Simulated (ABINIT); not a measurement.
LaSe:

```
CELL_PARAMETERS angstrom
0.00000 3.03000 3.03000
3.03000 0.00000 3.03000
3.03000 3.03000 0.00000
ATOMIC_POSITIONS crystal
La 0.00000 0.00000 0.00000
Se 0.50000 0.50000 0.50000
```

Base run:

```yaml
Program: ABINIT 10.8.3 (patched build)
Functional: PW91
Potentials_or_basis: JTH PAW PBE v2.0
Cutoff: 680 eV
k_mesh: 8 × 8 × 8
Occupations: fermi-dirac, width 0.05 eV
Spin: no spin polarisation
```

Its results: band gap on the k mesh none (metal or under the smearing width); pressure 1.8 GPa.

Task: After a change of settings the same cell gave: band gap on the k mesh none (metal or under the smearing width); pressure 6.0 GPa. Which change was it?
A. functional from PW91 to PBE; k mesh from 8 × 8 × 8 to 3 × 3 × 3
B. functional from PW91 to BLYP
C. functional from PW91 to PBEsol; k mesh from 8 × 8 × 8 to 3 × 3 × 3
D. functional from PW91 to PBEsol; k mesh from 8 × 8 × 8 to 5 × 5 × 5

Result: B.

BLYP binds less tightly than PW91, so the same cell stands under more pressure.

Caveats: the PAW data sets were made with another functional, which shifts forces and pressure a little; spin-orbit coupling is left out, which moves the levels of the heavy elements.

Time and hardware: 8 timed runs behind this (inputs of 2 atoms) needed 13 s to 3.5 min of wall time each (median 31 s), on one thread of Arm Neoverse N1 or Arm Neoverse V1. Among them: PBEsol single point (2 runs), 19 to 29 s each; BLYP band structure, 3.5 min. The times give a sense of scale, and aren't a controlled comparison. The hosts were shared with other jobs, which can slow a run.
